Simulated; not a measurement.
# Relaxation of BePd

All numbers below come from DFT PBE, scalar-relativistic, plane waves, PAW. (420 eV cutoff, 14×14×14 k-mesh, Gaussian smearing of 0.10 eV, no spin polarisation)

What was changed: uniaxial strain along c, with a, b and atoms relaxed: +2.0 %.

Input:

```yaml
crystal:
  lattice:
    - [2.8146115386, 0.0, 0.0]
    - [0.0, 2.8146115386, 0.0]
    - [0.0, 0.0, 2.8853304215]
  atoms:
    - { symbol: Be, position: [0.0, 0.0, 0.0] }
    - { symbol: Pd, position: [0.5, 0.5, 0.5] }
basis:
  ecutwfc: 420
kpoints:
  mp_grid: { grid: [14, 14, 14] }
hamiltonian:
  xc: pbe
scf:
  occupations: { method: gaussian, width: 0.1 }
output:
  forces: true
  stress: true
  eigenvalues: true
relax:
  adjacent_minimum: "off"
  f_tol: 0.008
  max_steps: 40
  cell: { stress_tol: 0.015, fix: [c, angles] }
```

F is the free energy. Steps run on the plane waves of an earlier cell, but the last one, and at times one on the way, on a freshly chosen basis, so a repeated geometry can differ a little in energy. The held parts of the cell keep their stress, so P needn't end at zero.

Steps:

| step | F − F(1) (eV) | largest force component (eV/Å) | V (Å³/atom) | P (GPa) |
| --- | --- | --- | --- | --- |
| 1 | 0.0000 | 0.000 | 11.429 | -1.66 |
| 2 | -0.0011 | 0.000 | 11.324 | -0.07 |
| 3 | -0.0011 | 0.000 | 11.328 | -0.13 |
| 4 | -0.0010 | 0.000 | 11.328 | -0.13 |

Relaxed structure:

```cif
data_structure
_symmetry_space_group_name_H-M 'P 1'
_symmetry_Int_Tables_number 1
_cell_length_a 2.8022
_cell_length_b 2.8022
_cell_length_c 2.8853
_cell_angle_alpha 90.000
_cell_angle_beta 90.000
_cell_angle_gamma 90.000
_cell_volume 22.66
loop_
_atom_site_label
_atom_site_type_symbol
_atom_site_fract_x
_atom_site_fract_y
_atom_site_fract_z
_atom_site_occupancy
Be1 Be 0.00000 0.00000 0.00000 1
Pd1 Pd 0.50000 0.50000 0.50000 1
```

It takes space group P4/mmm (No. 123, tetragonal). Conventional cell: a = 2.802 Å, b = 2.802 Å, c = 2.885 Å, α = 90.00°, β = 90.00°, γ = 90.00°. Be (site symmetry 4/mmm) has 8 Pd at 2.45 Å and 6 Be at 2.80 to 2.89 Å as nearest neighbours. Around Pd (site symmetry 4/mmm) lie 8 Be at 2.45 Å and 6 Pd at 2.80 to 2.89 Å.

The run converged. The run took roughly 30 core-seconds.